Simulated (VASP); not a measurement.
# Settings for AlP: relaxation of the atoms

AlP, P1 (no. 1), 8 atoms in the cell. AM05, relaxation of the atoms; PAW potentials P, Al (PBE set). VASP 6.6.1.

Wanted: energy within 1 meV/atom; two shortest distances of each atom within 0.01 Å.

POSCAR:
```
AlP
1.0
    5.4510000000      0.0000000000      0.0000000000
    0.0000000000      5.4510000000      0.0000000000
    0.0000000000      0.0000000000      5.4510000000
P Al
4 4
Direct
    0.7581980000      0.7552790000      0.7511360000
    0.2372430000      0.2563430000      0.7526100000
    0.2469810000      0.7522220000      0.2515700000
    0.7575440000      0.2451980000      0.2538850000
   -0.0055540000     -0.0072340000     -0.0091910000
    0.5114170000      0.4953410000     -0.0067810000
    0.4938680000     -0.0084330000      0.4970400000
    0.0003030000      0.5112840000      0.5097320000
```

The series start from Force threshold EDIFFG (eV/Å): -0.02; Electronic threshold EDIFF (eV): 1e-6; Relaxation method: conjugate gradient, POTIM 0.5; Mixing and least electronic steps: default. Each series keeps the choices made before it, and each single choice may use up half of a tolerance.

## Force threshold EDIFFG (eV/Å)

| Force threshold EDIFFG (eV/Å) | Energy less reference (meV/atom) | Two shortest distances of each atom, largest deviation (Å) | SCF iterations | Time (s) |
|---|---|---|---|---|
| -0.1 | 0.7 | 0.003 | 35 | 8.8 |
| -0.05 | 0.0 | 0.003 | 65 | 17 |
| -0.03 | 0.0 | 0.000 | 70 | 19 |
| -0.02 | 0.0 | 0.000 | 70 | 21 |
| -0.01 | 0.0 | 0.000 | 70 | 27 |
| -0.005 | 0.0 | 0.000 | 75 | 22 |
| -0.002 (reference) | 0.0 | 0.000 | 75 | 20 |

Chosen: -0.05, the loosest value from which every tighter one stays within half of the tolerance.

## Electronic threshold EDIFF (eV)

| Electronic threshold EDIFF (eV) | Energy less reference (meV/atom) | Two shortest distances of each atom, largest deviation (Å) | SCF iterations | Time (s) |
|---|---|---|---|---|
| 0.001 | 0.0 | 0.001 | 31 | 10 |
| 0.0001 | 0.0 | 0.001 | 43 | 13 |
| 1e-5 | 0.0 | 0.001 | 57 | 15 |
| 1e-6 | 0.0 | 0.000 | 65 | 17 |
| 1e-7 (reference) | 0.0 | 0.000 | 83 | 20 |

Chosen: 0.001.

## Relaxation method

| Relaxation method | Energy less reference (meV/atom) | Two shortest distances of each atom, largest deviation (Å) | SCF iterations | Time (s) |
|---|---|---|---|---|
| conjugate gradient, POTIM 0.5 | 0.0 | 0.000 | 31 | 10 |
| conjugate gradient, POTIM 0.2 | 0.0 | 0.001 | 37 | 12 |
| conjugate gradient, POTIM 1.0 | 0.0 | 0.001 | 32 | 9.9 |
| quasi-Newton, POTIM 0.5 | 0.0 | 0.002 | 23 | 6.9 |
| quasi-Newton, POTIM 0.3, 10 steps kept | 0.1 | 0.001 | 24 | 8.0 |
| quasi-Newton, POTIM 0.5, at least 5 electronic steps | 0.1 | 0.002 | 34 | 8.9 |
| damped dynamics, POTIM 0.2, SMASS 0.4 | 0.0 | 0.001 | 50 | 17 |
| damped dynamics, POTIM 0.4, SMASS 0.8 | 0.0 | 0.001 | 31 | 9.6 |
| velocity quench, POTIM 0.1 | 0.1 | 0.001 | 30 | 9.6 |

Chosen: quasi-Newton, POTIM 0.5, the fastest of those that stay within half of the tolerance.

## Mixing and least electronic steps

| Mixing and least electronic steps | Energy less reference (meV/atom) | Two shortest distances of each atom, largest deviation (Å) | SCF iterations | Time (s) |
|---|---|---|---|---|
| default | 0.0 | 0.000 | 23 | 6.9 |
| MAXMIX 40 | 0.1 | 0.001 | 23 | 7.2 |
| NELMIN 4 | 0.0 | 0.000 | 30 | 8.1 |
| NELMIN 4, MAXMIX 40 | 0.0 | 0.000 | 30 | 8.1 |
| ALGO Fast | 0.1 | 0.001 | 26 | 7.2 |

Chosen: default; no other choice that stays within half of the tolerance saves 30 % of the time.

## All choices together

| Input | Energy less reference (meV/atom) | Two shortest distances of each atom, largest deviation (Å) |
|---|---|---|
| program defaults (naive) | 0.0 | 0.001 |
| chosen settings | 0.1 | 0.001 |
| reference settings throughout | 0.0 | 0.000 |

The tolerance is met.

## The input

INCAR:
```
SYSTEM = AlP
PREC     = Normal         ! precision mode
ENCUT    = 300            ! plane-wave cutoff, eV
EDIFF    = 0.001          ! SCF threshold, eV
ISMEAR   = 0              ! smearing method
SIGMA    = 0.05           ! smearing width, eV
LREAL    = .FALSE.        ! projectors in reciprocal space
LASPH    = .TRUE.         ! aspherical terms in the spheres
NELM     = 100            ! most SCF steps
ALGO     = Normal         ! electronic algorithm
LWAVE    = .FALSE.        ! write WAVECAR
LCHARG   = .FALSE.        ! write CHGCAR
GGA      = AM             ! functional
IBRION   = 1              ! ionic algorithm
NSW      = 150            ! ionic steps
ISIF     = 2              ! what is computed and relaxed
EDIFFG   = -0.05          ! ionic threshold
POTIM    = 0.5            ! step
KPAR     = 4             
```

KPOINTS:
```
k-points
0
Gamma
  3 3 3
```

Commands:
```
cat potpaw_PBE.64/P/POTCAR potpaw_PBE.64/Al/POTCAR > POTCAR
mpirun -np 4 vasp_std > vasp.out
```

The naive input happens to agree within the tolerance here, in 15 s.

Limits: the start was distorted on purpose (atoms moved at random), so the space group given is the start's and not the crystal's.

The chosen input took VASP 6.6.1 6.9 s on 4 cores (Intel Xeon 6975P-C (Granite Rapids)), a shared host.

## An input that fails: ionic step far too long

VASP's message: internal error in: us.F  at line: 1398 internal ERROR SETYLM_AUG: -4 36 1676 44 -5 35 35 If you are not a developer, you should not encounter this problem. Please submit a bug report.

Changes against the starting input:
```
- NELM = 100
- IBRION = 2
- NSW = 150
- POTIM = 0.5
+ NELM = 60
+ IBRION = 3
+ NSW = 30
+ POTIM = 5.0
+ SMASS = 0.4
```
